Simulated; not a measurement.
## Calculated coordination and ¹⁷O quadrupole coupling for ZrO2

Cell: a Materials Project structure (computed, not necessarily an observed phase), taken as it stands.

```cif
data_ZrO2
_symmetry_space_group_name_H-M 'Pnma'
_symmetry_Int_Tables_number 62
_cell_length_a 7.6661
_cell_length_b 3.4478
_cell_length_c 5.4258
_cell_angle_alpha 90.000
_cell_angle_beta 90.000
_cell_angle_gamma 90.000
loop_
_atom_site_label
_atom_site_type_symbol
_atom_site_symmetry_multiplicity
_atom_site_Wyckoff_symbol
_atom_site_fract_x
_atom_site_fract_y
_atom_site_fract_z
Zr Zr 4 c 0.8304 0.2500 0.1440
O5 O 4 c 0.1100 0.2500 0.1084
O6 O 4 c 0.3566 0.7500 0.1309
```

One atom of each set is listed.

Method: Kohn–Sham DFT, r2SCAN, plane waves and PAW (field gradients read without the response of the frozen cores, which leaves them typically 4 to 6 % off), scalar-relativistic, 500 eV cutoff, Γ-centred 3×6×4 k-points, Fermi–Dirac smearing 0.02 eV.

Q(¹⁷O) = -25.58 mb.

Q: Order the O environments from the weakest to the strongest quadrupole coupling.
A. O6: 3 Zr at 2.07–2.12 Å
B. O5: 4 Zr at 2.15–2.25 Å

A: B (0.847 MHz, η = 0.67), A (0.969 MHz, η = 0.20).

Like point charges on the first shell alone (each adding as 1/d³) would give the same order.

Without spin–orbit coupling (the program notes it for Zr) the gradients can shift by some per cent, and by up to a factor of two, as the program warns.

Timing: the run behind this (12 atoms in its input) took 15 s of wall time on one thread of Intel Xeon 6975P-C (Granite Rapids), with a peak memory of 0.81 GiB. Launch command: `dft run input.yaml --threads 1 --pin off --max-ram 3072MiB --backend cpu --events-out ev --progress --plain --runs-dir out`. The host was shared, so the time is rough. The program was a development build.
